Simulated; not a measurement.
Crystal: FePbO3.

```
CELL_PARAMETERS angstrom
3.94754 0.00000 0.00000
0.00000 3.94754 0.00000
0.00000 0.00000 3.94754
ATOMIC_POSITIONS crystal
Pb 0.00000 0.00000 0.00000
Fe 0.50000 0.50000 0.50000
O 0.00000 0.50000 0.50000
O 0.50000 0.00000 0.50000
O 0.50000 0.50000 0.00000
```

Measurements of this composition are mostly on another form, of space group No. 63.

Base run:

| Quantity | Value |
| --- | --- |
| Program | unnamed code |
| Functional | PBEsol |
| Potentials or basis | built-in PAW |
| Cutoff | 420 eV (not typed: the program's choice for these potentials) |
| k mesh | 7 × 7 × 7 |
| Occupations | fermi-dirac, width 0.05 eV |
| Spin | no spin polarisation |

Its results: band gap on the k mesh none (metal or under the smearing width); pressure -20.3 GPa.

The run is repeated on the same cell with these changes: spin from no spin polarisation to collinear spin, ferromagnetic start. What comes out?

Band gap on the k mesh none (metal or under the smearing width); pressure -12.9 GPa; net moment 3.82 μB per cell; site moments Pb +0.03; Fe +2.92; O +0.18 μB.

Caveats: semilocal functionals often make such compounds metallic where correlation or magnetic order opens a gap, which also shifts bond lengths; the PAW data sets come from PBE, with cores solved anew for the run's functional, which leaves a small shift of forces and pressure; a cell with one magnetic atom can't hold antiferromagnetic order, which such compounds often take (some runs).

Timing: of two timed runs behind this (PBEsol single point; inputs of 5 atoms), the shorter took 0.93 s of wall time and the longer 2.7 s, on 2 threads of AMD EPYC 7R13 (Zen 3). Launch command: `dft run input.yaml --threads 2 --pin off --max-ram 5632MiB --backend cpu --events-out ev --progress --plain --runs-dir out`. The hosts were shared, and the program was a development build.
